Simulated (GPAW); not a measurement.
# Ti2GeC (P6_3/mmc) in GPAW: reference runs

Aim: a first look at Ti2GeC with PBEsol, on the cell as given.

Everything below comes from runs of GPAW 26.7.0. Logs are shortened: lines on timing, memory, paths and dates and some standing lists are left out, and cuts for length are marked. The log counts tension as positive stress, the text compression.

## (1) The structure

The structure is hexagonal, space group P6_3/mmc (No. 194). Conventional cell: a = 3.087 Å, b = 3.087 Å, c = 12.916 Å, α = 90.00°, β = 90.00°, γ = 120.00°. Ge (site symmetry -6m2) has 6 Ti at 2.74 Å and 6 Ge at 3.09 Å as nearest neighbours. Ti (site symmetry 3m) has 3 C at 2.12 Å as nearest neighbours. Around C (site symmetry -3m) lie 6 Ti at 2.12 Å.

The cell is a database's computed one.

## (2) Single point, PBEsol

run.py reads:

```python
from ase import Atoms
from ase.dft.bandgap import bandgap
from ase.io import write
from ase.units import Bohr, GPa
from gpaw import GPAW, PW, setup_paths
from gpaw.elf import elf_from_dft_calculation

setup_paths.insert(0, '.')

atoms = Atoms(['Ge', 'Ge', 'Ti', 'Ti', 'Ti', 'Ti', 'C', 'C'],
              cell=[[3.0872933698, 0.0, 0.0],
                    [-1.5436466849, 2.6736744872, 0.0],
                    [0.0, 0.0, 12.91561085]],
              scaled_positions=[[0.3333333333, 0.6666666667, 0.75],
                                [0.6666666667, 0.3333333333, 0.25],
                                [0.6666666667, 0.3333333333, 0.91065908],
                                [0.3333333333, 0.6666666667, 0.08934092],
                                [0.3333333333, 0.6666666667, 0.41065908],
                                [0.6666666667, 0.3333333333, 0.58934092],
                                [0.0, 0.0, 0.0],
                                [0.0, 0.0, 0.5]],
              pbc=True)

calc = GPAW(mode=PW(800),
            xc='PBEsol',
            kpts={'size': (10, 10, 2), 'gamma': True},
            occupations={'name': 'fermi-dirac', 'width': 0.05},
            nbands=58,
            convergence={'density': 1e-05, 'energy': 1e-05},
            maxiter=150,
            txt='gpaw.txt')
atoms.calc = calc
energy = atoms.get_potential_energy()
forces = atoms.get_forces()
stress = atoms.get_stress()
calc.write('gs.gpw')
write('result.traj', atoms)
print(f'Energy: {energy:.6f} eV')
print('Forces (eV/A):')
print(forces.round(4))
print('Stress (GPa):', (stress / GPa).round(3))
print('Fermi level:', round(calc.get_fermi_level(), 4), 'eV')
print(f'Gap: {bandgap(calc)[0]:.4f} eV, direct: {bandgap(calc, direct=True)[0]:.4f} eV')

# fields on the real-space grid
write('density.cube', atoms, data=calc.get_pseudo_density() * Bohr**3)
write('potential.cube', atoms, data=calc.get_electrostatic_potential())
write('elf.cube', atoms, data=elf_from_dft_calculation(calc).data)
```

Potentials or basis: PAW data sets generated in the run's folder for this functional, pw.

The run is started by

```console
$ gpaw-setup -f PBEsol C Ge Ti
$ OMP_NUM_THREADS=1 python run.py
```

gpaw.txt:

```text
__  _  _
 | _ |_)|_||  |
 |__||  | ||/\| - 26.7.0

Input parameters:
  mode=PW(ecut=800.0),
  convergence={'density': 1e-05, 'energy': 1e-05},
  kpts=MonkhorstPack(size=(10, 10, 2), gamma=True),
  maxiter=150,
  nbands=58,
  occupations=Occupations(name='fermi-dirac', width=0.05),
  xc=XC(name='PBEsol')

Diagonalizing LCAO Hamiltonian
Converting LCAO to pw mode

            Ti

         Ge

            Ti

       C
         Ti

            Ge

         Ti

       C

Atoms  # Å, Bohr magnetons
|   | symbol |         x |        y |         z |    initial magnetic moments |
|---|--------|-----------|----------|-----------|-----------------------------|
| 0 |     Ge | -0.000000 | 1.782450 |  9.686708 | ( 0.0000,  0.0000,  0.0000) |
| 1 |     Ge |  1.543647 | 0.891225 |  3.228903 | ( 0.0000,  0.0000,  0.0000) |
| 2 |     Ti |  1.543647 | 0.891225 | 11.761718 | ( 0.0000,  0.0000,  0.0000) |
| 3 |     Ti | -0.000000 | 1.782450 |  1.153893 | ( 0.0000,  0.0000,  0.0000) |
| 4 |     Ti | -0.000000 | 1.782450 |  5.303913 | ( 0.0000,  0.0000,  0.0000) |
| 5 |     Ti |  1.543647 | 0.891225 |  7.611698 | ( 0.0000,  0.0000,  0.0000) |
| 6 |      C |  0.000000 | 0.000000 |  0.000000 | ( 0.0000,  0.0000,  0.0000) |
| 7 |      C |  0.000000 | 0.000000 |  6.457805 | ( 0.0000,  0.0000,  0.0000) |

Unit cell  # Å
| periodic |         x |        y |         z |   lengths |     angles |
|----------|-----------|----------|-----------|-----------|------------|
|      yes |  3.087293 | 0.000000 |  0.000000 |  3.087293 |  90.000000 |
|      yes | -1.543647 | 2.673674 |  0.000000 |  3.087293 |  90.000000 |
|      yes |  0.000000 | 0.000000 | 12.915611 | 12.915611 | 120.000000 |

Number of symmetries: 12
Symmetry operations  # r_c * U_cc + t_c -> r_c
|    | kind |            matrix            |
|----|------|------------------------------|
|  0 |  σ   |  1, 1, 0,  0,-1, 0,  0, 0, 1 |
|  1 |  S6  |  1, 1, 0, -1, 0, 0,  0, 0,-1 |
|  2 |  E   |  1, 0, 0,  0, 1, 0,  0, 0, 1 |
|  3 |  C2  |  1, 0, 0, -1,-1, 0,  0, 0,-1 |
|  4 |  C2  |  0, 1, 0,  1, 0, 0,  0, 0,-1 |
|  5 |  C3  |  0, 1, 0, -1,-1, 0,  0, 0, 1 |
|  6 |  S6  |  0,-1, 0,  1, 1, 0,  0, 0,-1 |
|  7 |  σ   |  0,-1, 0, -1, 0, 0,  0, 0, 1 |
|  8 |  σ   | -1, 0, 0,  1, 1, 0,  0, 0, 1 |
|  9 |  i   | -1, 0, 0,  0,-1, 0,  0, 0,-1 |
| 10 |  C3  | -1,-1, 0,  1, 0, 0,  0, 0, 1 |
| 11 |  C2  | -1,-1, 0,  0, 1, 0,  0, 0,-1 |

BZ-sampling:
  Number of BZ points: 200
  Number of IBZ points: 28

  Monkhorst-Pack size: [10, 10, 2]
  Monkhorst-Pack shift: [0.05, 0.05, 0.25]

K-points  # in reciprocal-cell coordinates
|     |                                coordinates |     weight |
|-----|--------------------------------------------|------------|
|   0 | (  0.00000000,   0.00000000,   0.00000000) | 0.00500000 |
|   1 | (  0.00000000,   0.00000000,   0.50000000) | 0.00500000 |
|   2 | (  0.10000000,   0.00000000,   0.00000000) | 0.03000000 |
|   3 | (  0.10000000,   0.00000000,   0.50000000) | 0.03000000 |
|   4 | (  0.20000000,  -0.10000000,   0.00000000) | 0.03000000 |
|   5 | (  0.20000000,  -0.10000000,   0.50000000) | 0.03000000 |
|   6 | (  0.20000000,   0.00000000,   0.00000000) | 0.03000000 |
|   7 | (  0.20000000,   0.00000000,   0.50000000) | 0.03000000 |
|   8 | (  0.30000000,  -0.10000000,   0.00000000) | 0.06000000 |
|   9 | (  0.30000000,  -0.10000000,   0.50000000) | 0.06000000 |
| ... |                                            |            |
|  27 | (  0.50000000,   0.50000000,   0.50000000) | 0.01500000 |

Plane wave coefficients: 5516
Cutoff: 800.0 eV

Spin-components: 1 (collinear spins)
Bands:           58
Projectors:      44
Spin-degeneracy: 2
Datatype:        complex128

Parallelization:
  kpt:    1
  domain: 1
  band:   1

Density:
  Valence electrons: 64.0
  Components: 1
  Grid points: [21 21 90]
  Charge: 0.0  # |e|

Potential:
  Grid points: [21 21 90]

species:
  Ge:
    name:    Germanium
    Z:       32.0
    valence: 4
    core:    28
    charge:  0.0  # [|e|]
    compensation charges:
      type: gauss
      rc: 0.32  # [Å]
      lmax: 2
    cutoffs:
      filter: 1.77  # [Å]
      core: 3.42  # [Å]
    projectors
    | kind |    occ | energy [eV] | rcut [Å] |
    |------|--------|-------------|----------|
    |   4s |  2.000 |     -11.738 |    1.005 |
    |   4p |  2.000 |      -3.898 |    1.005 |
    |    s |        |      15.473 |    1.005 |
    |    p |        |      23.314 |    1.005 |
    |    d |        |       0.000 |    1.005 |

    Using partial waves for Ge as LCAO basis

  Ti:
    name:    Titanium
    Z:       22.0
    valence: 12
    core:    10
    charge:  0.0  # [|e|]
    compensation charges:
      type: gauss
      rc: 0.38  # [Å]
      lmax: 2
    cutoffs:
      filter: 2.23  # [Å]
      core: 1.02  # [Å]
    projectors
    | kind |    occ | energy [eV] | rcut [Å] |
    |------|--------|-------------|----------|
    |   3s |  2.000 |     -62.441 |    1.270 |
    |   4s |  2.000 |      -4.477 |    1.270 |
    |   3p |  6.000 |     -38.776 |    1.058 |
    |   4p |  0.000 |      -1.449 |    1.058 |
    |   3d |  2.000 |      -4.275 |    1.058 |
    |    d |        |      22.937 |    1.058 |

    Using partial waves for Ti as LCAO basis

  C:
    name:    Carbon
    Z:       6.0
    valence: 4
    core:    2
    charge:  0.0  # [|e|]
    compensation charges:
      type: gauss
      rc: 0.20  # [Å]
      lmax: 2
    cutoffs:
      filter: 1.14  # [Å]
      core: 1.14  # [Å]
    projectors
    | kind |    occ | energy [eV] | rcut [Å] |
    |------|--------|-------------|----------|
    |   2s |  2.000 |     -13.648 |    0.635 |
    |   2p |  2.000 |      -5.232 |    0.635 |
    |    s |        |      13.563 |    0.635 |
    |    p |        |      21.979 |    0.635 |
    |    d |        |       0.000 |    0.635 |

    Using partial waves for C as LCAO basis

Reference energy: -208948.434398  # eV

eigensolver:
  PPCG
  Converge bands: occupied
  niter=2

density mixing:
  MSR1-Mixer
  Pratt-step length: 0.05
  Maximum mixing coefficient: 0.75
  Old densities: 10
  SVD Regularization: 0.005
  Good broyden scale: 1.0
  Trust region scale: 1.0
  Backstep threshold: 4.0
  History deletion threshold: 6.0
  Fourier metric: weight=20.0, sigma=0.015

occupation numbers:
  Fermi-Dirac:
    width: 0.0500  # eV

poisson solver:
  ecut: 6400.0  # eV

xc functional:
  name: PBEsol with 2 nearest neighbor stencil

convergence criteria:
- Maximum integral of absolute [dens]ity change: 1e-05 electrons / valence electron
- Maximum [total energy] change in last 3 cyles: 1e-05 eV / valence electron
- Maximum integral of absolute [eigenst]ate change: 4e-08 eV^2 / valence electron
maximum number of iterations: 150

SCF iterations
|iter     | |      energy | eigst |  dens |
|---------|-|-------------|-------|-------|
|iter:   1| |  -72.117019 | +0.35 |       |
|iter:   2| |  -69.573200 | -1.43 | -0.98 |
|iter:   3| |  -65.225698 | -0.43 | -1.05 |
|iter:   4| |  -65.115829 | -1.84 | -1.60 |
|iter:   5| |  -65.129122 | -2.59 | -1.84 |
|iter:   6| |  -65.125490 | -3.28 | -2.48 |
|iter:   7| |  -65.125651 | -4.59 | -3.24 |
|iter:   8| |  -65.125560c| -5.22 | -3.36 |
|iter:   9| |  -65.125572c| -6.14 | -3.88 |
|iter:  10| |  -65.125573c| -7.11 | -4.42 |
|iter:  11| |  -65.125574c| -7.85c| -5.12c|

Converged in 11 steps
Energy contributions relative to reference atoms: (reference = -208948.434398)

Energy contributions:
  Kinetic:          65.217058
  Coulomb:         -65.076396
  Zero:              0.187598
  External:          0.000000
  Xc:              -65.439621
  Entropy:          -0.028427
  Spinorbit:         0.000000
  ----------------------------
  Free energy:     -65.139787
  Extrapolated:    -65.125574

dipole moment: (-6.137256, -10.630038, -25.674642)  # |e|*Ang

Fermi level: 9.620
Eigenvalues  # (at kpt = [0.000, 0.000, 0.000])
| band index |      eig [eV] | occ [0-2] |
|------------|---------------|-----------|
|          0 |       -46.967 |     2.000 |
|        ... |               |           |
|         20 |         3.599 |     2.000 |
|         21 |         4.871 |     2.000 |
|         22 |         6.292 |     2.000 |
|         23 |         7.029 |     2.000 |
|         24 |         7.029 |     2.000 |
|         25 |         7.068 |     2.000 |
[... 8 lines left out ...]
|         34 |        10.843 |     0.000 |
|         35 |        10.843 |     0.000 |
|        ... |               |           |
|         57 |        23.151 |     0.000 |

No gap
No difference between direct/indirect transitions

Forces  # eV/Ang
|        x |        y |        z |
|----------|----------|----------|
|  0.00000 |  0.00000 | -0.00027 |  # Ge   0
| -0.00000 | -0.00000 |  0.00027 |  # Ge   1
| -0.00000 |  0.00000 |  0.21666 |  # Ti   2
|  0.00000 | -0.00000 | -0.21666 |  # Ti   3
|  0.00000 |  0.00000 |  0.21651 |  # Ti   4
| -0.00000 |  0.00000 | -0.21651 |  # Ti   5
| -0.00000 |  0.00000 |  0.00000 |  # C    6
|  0.00000 |  0.00000 |  0.00000 |  # C    7

Stress tensor  # eV/Ang^3
|        x |        y |        z |
|----------|----------|----------|
| 0.027946 | 0.000000 | 0.000000 |
| 0.000000 | 0.027946 | 0.000000 |
| 0.000000 | 0.000000 | 0.016752 |

# Writing to gs.gpw (mode='')
```

Wall time 3.1 min (1 thread of Arm Neoverse V2, shared host); peak memory 0.41 GiB.

Results:

```
Free energy            : -65.1398 eV
Pressure               : -3.9 GPa
Largest force          : 0.217 eV/Å
Band gap on the k mesh : none (metal or under the smearing width)
```

Forces in eV/Å, atoms in the order of the input:
```
Ge   0.000  0.000  0.000
Ge   0.000  0.000  0.000
Ti   0.000  0.000  0.217
Ti   0.000  0.000 -0.217
Ti   0.000  0.000  0.217
Ti   0.000  0.000 -0.217
C    0.000  0.000  0.000
C    0.000  0.000  0.000
```

Levels at points of the mesh, in eV from the Fermi level:
```tsv
k point	band 28	band 29	band 30	band 31	band 32	band 33	band 34	band 35	band 36	band 37
(0.00, 0.00, 0.00)	-1.83	0.02	0.48	0.50	0.50	0.56	0.56	1.22	1.22	1.48
(0.00, 0.00, 0.50)	-2.50	0.29	0.29	0.53	0.53	0.53	0.53	1.34	1.34	1.34
(0.50, 0.50, 0.00)	-2.60	-2.24	-2.05	-1.62	-1.50	0.96	1.62	2.00	2.06	2.08
(0.50, 0.50, 0.50)	-2.63	-2.14	-2.14	-1.55	-1.55	1.27	1.27	1.88	1.88	2.49
```
